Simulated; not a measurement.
**PtS: equation of state with PBE**

The system is PtS.

```
CELL_PARAMETERS angstrom
3.49446 0.00000 0.00000
0.00000 3.49446 0.00000
0.00000 0.00000 6.11629
ATOMIC_POSITIONS crystal
Pt 0.00000 0.50000 0.00000
Pt 0.50000 0.00000 0.50000
S 0.00000 0.00000 0.25000
S 0.00000 0.00000 0.75000
```

The cell comes from a database or a generator and needn't be the stable form of this composition.

* Program: an electronic-structure code
* Task: equation of state
* Functional: PBE
* Potentials or basis: all-electron LAPW, scalar-relativistic
* Basis error allowed: 0.001 eV/atom
* k mesh: 8 × 8 × 5
* Occupations: fermi-dirac, width 0.05 eV
* Spin: no spin polarisation

The equilibrium volume is 19.01 Å³/atom and the bulk modulus at fixed shape and positions is 140 GPa. The pressure derivative of the bulk modulus is 5.1.

Energy against volume, from the lowest point:
```tsv
volume (Å³/atom)	energy (meV/atom)
17.552	57.31
17.925	30.39
18.298	12.52
18.672	2.69
19.045	0.00
19.419	3.64
19.792	12.89
```

All runs of the series together: 3.5 min on 2 threads of Arm Neoverse V2, with other jobs on the host.

Caveat: the cell was scaled at fixed shape and fractional positions, which overstates the stiffness of a crystal with free parameters, most of all of layers and chains. Spin-orbit coupling is left out, which matters for the levels of Pt.
